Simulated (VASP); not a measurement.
Wanted: the native input for a VASP 6.6.1 run.

* Task: single point
* Functional: PBE
* Potentials or basis: VASP PAW PBE potentials, release 64 (Yb, Se, Na_pv)
* Cutoff: 520 eV
* k mesh: 8 × 8 × 8
* Occupations: gaussian, width 0.03 eV
* Spin: collinear spin, ferromagnetic start
* Starting moments: [1.0, 0.0, 0.0, 0.0] μB
* Further INCAR settings: ALGO = Normal; EDIFF = 1e-07

The structure of NaYbSe2 lies in POSCAR:

```
NaYbSe2
1.0
    2.0284000000      1.1710972860      6.9240000000
   -2.0284000000      1.1710972860      6.9240000000
    0.0000000000     -2.3421945720      6.9240000000
Yb Se Na
1 2 1
Direct
    0.5000000000      0.5000000000      0.5000000000
    0.7576200000      0.7576200000      0.7576200000
    0.2423800000      0.2423800000      0.2423800000
    0.0000000000      0.0000000000      0.0000000000
```

The input as run:

INCAR

```
PREC     = Accurate       # precision mode
ENCUT    = 520            # plane-wave cutoff, eV
EDIFF    = 1E-7           # SCF threshold, eV
ISMEAR   = 0              # smearing method
SIGMA    = 0.03           # smearing width, eV
LREAL    = F              # projectors in reciprocal space
LASPH    = T              # aspherical terms in the spheres
NELM     = 100            # most SCF steps
ALGO     = Normal         # electronic algorithm
ISIF     = 2              # what is computed and relaxed
LWAVE    = F              # write WAVECAR
LCHARG   = F              # write CHGCAR
ISPIN    = 2              # spin polarisation
MAGMOM   = 1 0 0 0        # initial moments
LORBIT   = 11             # projections on sites
LMAXMIX  = 6              # l up to which the mixer works
GGA      = PE             # functional
```

KPOINTS

```
Automatic mesh
0
Gamma
  8 8 8
```

Potentials or basis: VASP PAW PBE potentials, release 64 (Yb, Se, Na_pv).

Command:

```bash
$ cat potpaw_PBE.64/Yb/POTCAR potpaw_PBE.64/Se/POTCAR potpaw_PBE.64/Na_pv/POTCAR > POTCAR
$ mpirun -np 1 vasp_std > vasp.out
```

It gave:

* Pressure: 2.2 GPa
* Largest force: 0.255 eV/Å
* Band gap on the k mesh: none (metal or under the smearing width)
* Net moment: 0.63 μB per cell
* Site moments: Yb +0.43; Se +0.06; Na +0.00 μB
* Valence electrons inside the program's atomic spheres: Yb 22.06; Se 3.91; Na 6.03

Caveat: spin-orbit coupling is left out, which moves the levels of the heavy elements; without U or exact exchange the f levels are misplaced, which can close gaps and shift moments and volumes.

It took 18 min on 1 thread of Intel(R) Xeon(R) 6975P-C (Granite Rapids), with other jobs on the host, peak memory 0.71 GiB.
